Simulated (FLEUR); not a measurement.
Input of a FLEUR MaX-R8.1 (later development tree) run:

inp.xml

```xml
<?xml version="1.0" encoding="UTF-8" standalone="no"?>
<fleurInput fleurInputVersion="0.39">
   <comment>
      TaRu                                                                                                
   </comment>
   <calculationSetup>
      <cutoffs Kmax="4.52" Gmax="14.0" GmaxXC="14.0" numbands="0"/>
      <scfLoop itmax="60" minDistance="0.00001" maxIterBroyd="15" imix="Anderson" alpha="0.05" precondParam="0.0" spinf="2.0" sdNocoIR="T"/>
      <coreElectrons ctail="T" frcor="F" kcrel="0" coretail_lmax="0"/>
      <xcFunctional name="PBEs" relativisticCorrections="F"/>
      <magnetism jspins="1"/>
      <soc l_soc="F" theta="0.0" phi="0.0" spav="F"/>
      <expertModes spex="0" secvar="F"/>
      <geometryOptimization l_f="F" forcealpha="1.0" forcemix="BFGS" epsdisp="0.00001" epsforce="0.00001"/>
      <ldaU l_linMix="F" mixParam="0.05" spinf="1.0"/>
   </calculationSetup>
   <cell>
      <bzIntegration valenceElectrons="43.0" mode="hist" fermiSmearingEnergy="0.00183747">
         <kPointListSelection listName="default-1"/>
         <!-- k-points included here -->
         <xi:include xmlns:xi="http://www.w3.org/2001/XInclude" href="kpts.xml"> </xi:include>
      </bzIntegration>
      <!-- symmetry operations included here -->
      <xi:include xmlns:xi="http://www.w3.org/2001/XInclude" href="sym.xml"> </xi:include>
      <bulkLattice scale="1.0">
         <bravaisMatrix>
            <row-1>    5.9204601953872880     0.0000000000000000     0.0000000000000000</row-1>
            <row-2>    0.0000000000000000     5.9204601953872880     0.0000000000000000</row-2>
            <row-3>    0.0000000000000000     0.0000000000000000     5.9204601953872880</row-3>
         </bravaisMatrix>
      </bulkLattice>
   </cell>
   <atomSpecies>
      <species name="Tantalum (Ta)" element="Ta" atomicNumber="73">
         <mtSphere radius="2.27" gridPoints="803" logIncrement="0.017"/>
         <atomicCutoffs lmax="10" lnonsphr="10"/>
         <electronConfig flipSpins="F">
            <coreConfig>(1s1/2) (2s1/2) (2p1/2) (2p3/2) (3s1/2) (3p1/2) (3p3/2) (4s1/2) (3d3/2) (3d5/2) (4p1/2) (4p3/2) (4d3/2) (4d5/2)</coreConfig>
            <valenceConfig>(5s1/2) (5p1/2) (5p3/2) (6s1/2) (4f5/2) (4f7/2) (5d3/2) (5d5/2)</valenceConfig>
            <stateOccupation state="(5d3/2)" spinUp="0.600000" spinDown="0.600000"/>
            <stateOccupation state="(5d5/2)" spinUp="0.900000" spinDown="0.900000"/>
         </electronConfig>
         <energyParameters s="6" p="6" d="5" f="4"/>
         <lo type="SCLO" l="0" n="5" eDeriv="0"/>
         <lo type="SCLO" l="1" n="5" eDeriv="0"/>
         <lo type="SCLO" l="2" n="5" eDeriv="2"/>
         <lo type="SCLO" l="3" n="4" eDeriv="2"/>
      </species>
      <species name="Ruthenium (Ru)" element="Ru" atomicNumber="44">
         <mtSphere radius="2.17" gridPoints="767" logIncrement="0.017"/>
         <atomicCutoffs lmax="9" lnonsphr="9"/>
         <electronConfig flipSpins="F">
            <coreConfig>(1s1/2) (2s1/2) (2p1/2) (2p3/2) (3s1/2) (3p1/2) (3p3/2) (3d3/2) (3d5/2)</coreConfig>
            <valenceConfig>(4s1/2) (4p1/2) (4p3/2) (5s1/2) (4d3/2) (4d5/2)</valenceConfig>
            <stateOccupation state="(5s1/2)" spinUp="0.500000" spinDown="0.500000"/>
            <stateOccupation state="(4d3/2)" spinUp="1.400000" spinDown="1.400000"/>
            <stateOccupation state="(4d5/2)" spinUp="2.100000" spinDown="2.100000"/>
         </electronConfig>
         <energyParameters s="5" p="5" d="4" f="4"/>
         <lo type="SCLO" l="0" n="4" eDeriv="0"/>
         <lo type="SCLO" l="1" n="4" eDeriv="0"/>
         <lo type="SCLO" l="1" n="4" eDeriv="1"/>
         <lo type="SCLO" l="2" n="4" eDeriv="2"/>
         <lo type="SCLO" l="3" n="4" eDeriv="2"/>
      </species>
   </atomSpecies>
   <atomGroups>
      <atomGroup species="Tantalum (Ta)">
         <relPos label="                   1">1.000/2.000 1.000/2.000 1.000/2.000</relPos>
         <force calculate="T" relaxXYZ="TTT"/>
      </atomGroup>
      <atomGroup species="Ruthenium (Ru)">
         <relPos label="                   2">.0000000000 .0000000000 .0000000000</relPos>
         <force calculate="T" relaxXYZ="TTT"/>
      </atomGroup>
   </atomGroups>
   <output dos="F" band="F" slice="F">
      <checks vchk="F" cdinf="F"/>
      <bandDOS minEnergy="-.5*Htr" maxEnergy="0.5*Htr" sigma="0.015" storeEVData="T"/>
      <vacuumDOS vacdos="F" integ="F" star="F" nstars="0" locx1="0.0" locy1="0.0" locx2="0.0" locy2="0.0" nstm="0" tworkf="0.0"/>
      <unfoldingBand unfoldBand="F" supercellX="1" supercellY="1" supercellZ="1"/>
      <plotting iplot="0" polar="F">
         <plot TwoD="T" vec1="  1.0  0.0  0.0" vec2="  0.0  1.0  0.0" vec3="  0.0  0.0  1.0" zero="  0.0  0.0  0.0" file="plot"/>
      </plotting>
      <chargeDensitySlicing numkpt="0" minEigenval="0.0" maxEigenval="0.0" nnne="0" pallst="F"/>
      <specialOutput eonly="F"/>
      <moessbauerParams electricFieldGradient="T" isomerShift="T" coreHyperfine="T" valenceHyperfine="T"/>
      <magneticCircularDichroism mcd="F" energyLo="-10.0" energyUp="0.0"/>
   </output>
  <!-- We include the file relax.xml here to enable relaxations (see documentation) -->
  <xi:include xmlns:xi="http://www.w3.org/2001/XInclude" href="relax.xml"> <xi:fallback/> </xi:include>
</fleurInput>
```

The input crystal.txt:

```
TaRu
&input cartesian=F /
3.1329726135  0.0000000000  0.0000000000
0.0000000000  3.1329726135  0.0000000000
0.0000000000  0.0000000000  3.1329726135
1.8897261246
1.0 1.0 1.0

2
73 0.5000000000  0.5000000000  0.5000000000
44 0.0000000000  0.0000000000  0.0000000000

&kpt div1=8 div2=8 div3=8 gamma=T /
```

Potentials or basis: all-electron, FLAPW.

Command:

```console
$ inpgen -f crystal.txt -profile fastHighL
$ # inp.xml edited to the form shown
$ fleur_MPI
```

**Question.** What does it give for the band gap on the k mesh?

**Answer.** None (metal or under the smearing width).

Core levels (eV from the Fermi level):
```
atom                                                                                                                                                                                                          levels
1 Ta  1s1/2 -67250.5, 2s1/2 -11543.5, 2p1/2 -11031.9, 2p3/2 -9762.3, 3s1/2 -2640.8, 3p1/2 -2413.5, 3p3/2 -2140.2, 4s1/2 -534.6, 3d3/2 -1756.6, 3d5/2 -1697.0, 4p1/2 -441.0, 4p3/2 -378.0, 4d3/2 -224.2, 4d5/2 -212.6
2 Ru                                                                               1s1/2 -21910.2, 2s1/2 -3147.4, 2p1/2 -2908.5, 2p3/2 -2777.7, 3s1/2 -551.6, 3p1/2 -458.9, 3p3/2 -436.7, 3d3/2 -272.6, 3d5/2 -268.3
```

The run has no spin-orbit coupling, so splittings on Ta are missing.

Time and hardware: the PBEsol single point behind this (2 atoms in its input) took 29 s (wall time) on one thread of Intel Xeon 6975P-C (Granite Rapids). Command: `inpgen -f crystal.txt -profile fastHighL; fleur_MPI`. The host was shared, so the time is rough.
